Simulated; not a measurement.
A plane-wave DFT run (scalar-relativistic PAW potentials unless the input names others): input and command.

```yaml
crystal:
  lattice:
    - [3.2201715506, 1.8591669116, 5.2583524714]
    - [-3.2201715506, 1.8591669116, 5.2583524714]
    - [0.0, -3.7183338232, 5.2583524714]
  atoms:
    - { symbol: Sr, position: [0.1250082873, 0.1250082873, 0.1250082873] }
    - { symbol: Sr, position: [0.8749917127, 0.8749917127, 0.8749917127] }
    - { symbol: Mg, position: [0.0142630226, 0.5142630226, 0.5142630226] }
    - { symbol: Mg, position: [0.5142630226, 0.0142630226, 0.5142630226] }
    - { symbol: Mg, position: [0.5142630226, 0.5142630226, 0.5142630226] }
    - { symbol: Mg, position: [0.5142630226, 0.5142630226, 0.0142630226] }
basis:
  ecutwfc: 420
kpoints:
  mp_grid: { grid: [10, 10, 10] }
hamiltonian:
  xc: pbe
  hubbard: { sites: [{ species: Mg, l: f, u_eff: 30.0 }] }
scf:
  occupations: { method: gaussian, width: 0.15 }
  max_iter: 60
output:
  forces: true
  eigenvalues: true
  stress: true
```

```bash
dft run input.yaml --threads 1 --pin off --max-ram 2560MiB --backend cpu --events-out ev --progress --plain --runs-dir out
```

Task: What will the program do with this input?

Result: The program refuses it, because of a U on a shell that isn't there (hamiltonian.hubbard: not typed → {"sites": [{"species": "Mg", "l": "f", "u_eff": 30.0}]}). Without that key it is accepted.

Abridged log:
```
Error: inconsistent input (hamiltonian.hubbard.sites[].l, hamiltonian.hubbard.sites[].shell): the file of Mg doesn't list 4f, and it can't be added: PBE doesn't bind the shell 4f of the free atom, whose level lies at +1.07 eV. Type an atom or ion with it (hamiltonian.pseudopotentials.projection_atoms), take another file or name another shell
```